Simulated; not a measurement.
## Na₃AlP₂H₂O₉ — Al-27 NMR of the central transition

Cell: a computed structure from the Materials Project (it need not be an observed phase).

Space group C2/m (No. 12); a = 15.4362, b = 7.1161, c = 7.1394 Å, β = 96.64°.

| site | Wyckoff | site symmetry | x | y | z |
| --- | --- | --- | --- | --- | --- |
| Na1 | 4g | 2 | 0.5000 | 0.2651 | 0.0000 |
| Na3 | 4i | m | 0.6102 | 0.0000 | 0.7093 |
| Na5 | 4f | -1 | 0.2500 | 0.7500 | 0.5000 |
| Al | 4e | -1 | 0.2500 | 0.7500 | 0.0000 |
| H9 | 4i | m | 0.0625 | 0.0000 | 0.4038 |
| H11 | 4i | m | 0.1932 | 0.0000 | 0.1752 |
| P13 | 4i | m | 0.3771 | 0.0000 | 0.7742 |
| P15 | 4i | m | 0.1198 | 0.0000 | 0.7100 |
| O17 | 4i | m | 0.4765 | 0.0000 | 0.7873 |
| O19 | 4i | m | 0.3336 | 0.0000 | 0.5698 |
| O21 | 8j | 1 | 0.3480 | 0.8203 | 0.8808 |
| O25 | 8j | 1 | 0.6704 | 0.3199 | 0.7766 |
| O29 | 4i | m | 0.0259 | 0.0000 | 0.7585 |
| O31 | 4i | m | 0.1210 | 0.0000 | 0.4842 |
| O33 | 4i | m | 0.2434 | 0.0000 | 0.1049 |

One atom of each set is listed; the run and its k-mesh use a cell of 34 atoms with edges of 8.50, 8.50, 7.14 Å.

Computed with an electronic-structure code: DFT, r2SCAN, plane waves and PAW, scalar-relativistic, 500 eV cutoff, Γ-centred 4×4×3 k-points, Fermi–Dirac smearing 0.02 eV.

Al-27 has I = 5/2 and Q = 146.6 mb (Pyykkö 2018); at 9.4 T its Larmor frequency is ν₀ = 104.4 MHz. Only the quadrupole interaction is simulated: positions count from each site's isotropic chemical shift, and J coupling is left out, as are shift anisotropy and dipolar coupling, which fast spinning averages.

Simulated pattern of one Al site (fast magic-angle spinning, Gaussian broadening 0.2 kHz):

(offset (kHz), height): (-4.218, 0), (-4.027, 4), (-3.837, 9), (-3.647, 10), (-3.456, 17), (-3.266, 25), (-3.076, 27), (-2.885, 30), (-2.695, 33), (-2.505, 37), (-2.314, 56), (-2.124, 100), (-1.934, 86), (-1.743, 81), (-1.553, 92), (-1.363, 81), (-1.172, 63), (-0.982, 53), (-0.792, 48), (-0.601, 43), (-0.411, 40), (-0.221, 35), (-0.030, 14), (0.160, 0)

**Question.** Which |C_Q| and η does the pattern imply?

**Answer.** The pattern spans 3.97 kHz before broadening and its centre of gravity is at -1.72 kHz, which fixes P_Q; the places of the horns and steps fix η. That gives P_Q = 5.47 MHz, |C_Q| = 5.11 MHz and η = 0.67. The sign of C_Q can't be read from the pattern.

At this cell the principal stresses reach 5 GPa in size with r2SCAN, which can matter for small gradients. The largest force is 0.6 eV/Å, so the atoms aren't at the calculated equilibrium and relaxing them would move these values. With these PAW files V_zz is typically within 2 to 3 % of all-electron values, but misses above 10 % occur on Al.

Run time: the run behind this (34 atoms in its input) needed 3.5 min of wall time on one thread of Arm Neoverse V2. Launch command: `dft run input.yaml --threads 1 --pin off --max-ram 2560MiB --backend cpu --events-out ev --progress --plain --runs-dir out`. The host was shared, so the time is rough. The program was a development build.
